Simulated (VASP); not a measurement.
# Al2O3: electric field gradients with PBEsol

Crystal: Al2O3.

```
CELL_PARAMETERS angstrom
2.39880 1.38495 4.46271
-2.39880 1.38495 4.46271
0.00000 -2.76990 4.46271
ATOMIC_POSITIONS crystal
Al 0.69320 0.69320 0.69320
Al 0.30680 0.30680 0.30680
Al 0.50000 0.50000 0.50000
Al 0.00000 0.00000 0.00000
O 0.10797 0.39604 0.72036
O 0.27964 0.89203 0.60396
O 0.60396 0.27964 0.89203
O 0.39604 0.72036 0.10797
O 0.72036 0.10797 0.39604
O 0.89203 0.60396 0.27964
```

Measurements of this composition are mostly on another form, of space group No. 167.

```yaml
Program: VASP 6.6.1
Task: electric field gradients
Functional: PBEsol
Potentials_or_basis: VASP PAW PBE potentials, release 64 (Al, O)
Cutoff: 520 eV
k_mesh: 5 × 5 × 5
Occupations: gaussian, width 0.02 eV
Spin: no spin polarisation
Further_INCAR_settings: ALGO = Normal; EDIFF = 1e-08
```

The pressure is 2.9 GPa. The largest force is 0.157 eV/Å. The band gap on the k mesh is 5.97 eV, indirect (least direct gap 5.99 eV).

Forces in eV/Å, atoms in the order of the input:
```
Al   0.000  0.000  0.022
Al   0.000  0.000 -0.022
Al   0.000  0.000  0.000
Al   0.000  0.000  0.000
O    0.066 -0.033  0.139
O    0.004 -0.074 -0.139
O    0.061  0.041 -0.139
O   -0.061 -0.041  0.139
O   -0.004  0.074  0.139
O   -0.066  0.033 -0.139
```

Stress tensor (GPa, compression positive):
```
2.99 0.00 0.00
0.00 2.99 0.00
0.00 0.00 2.86
```

Levels at points of the mesh, in eV from the valence-band top:
```csv
k point,band 21,band 22,band 23,band 24,band 25,band 26,band 27,band 28
"(0.00, 0.00, 0.00)",-0.78,-0.05,-0.02,-0.02,5.97,8.87,10.81,11.57
```

Electric field gradients, principal values (V/Å²):
| atom | Vxx | Vyy | Vzz |
| --- | --- | --- | --- |
| 1 Al | -10.594 | -10.594 | 21.188 |
| 2 Al | -10.594 | -10.594 | 21.188 |
| 3 Al | 6.763 | 6.763 | -13.527 |
| 4 Al | -4.478 | -4.478 | 8.957 |
| 5 O | 2.801 | 24.280 | -27.081 |
| 6 O | 2.801 | 24.280 | -27.081 |
| 7 O | 2.801 | 24.280 | -27.081 |
| 8 O | 2.801 | 24.280 | -27.081 |
| 9 O | 2.801 | 24.280 | -27.081 |
| 10 O | 2.801 | 24.280 | -27.081 |

Wall time 44 s on 1 thread of Intel(R) Xeon(R) 6975P-C (Granite Rapids), on a shared host, peak memory 0.24 GiB.

Caveat: the PAW data sets were made with another functional, which shifts forces and pressure a little; an odd mesh through Γ misses points on the zone boundary, where band edges often lie.
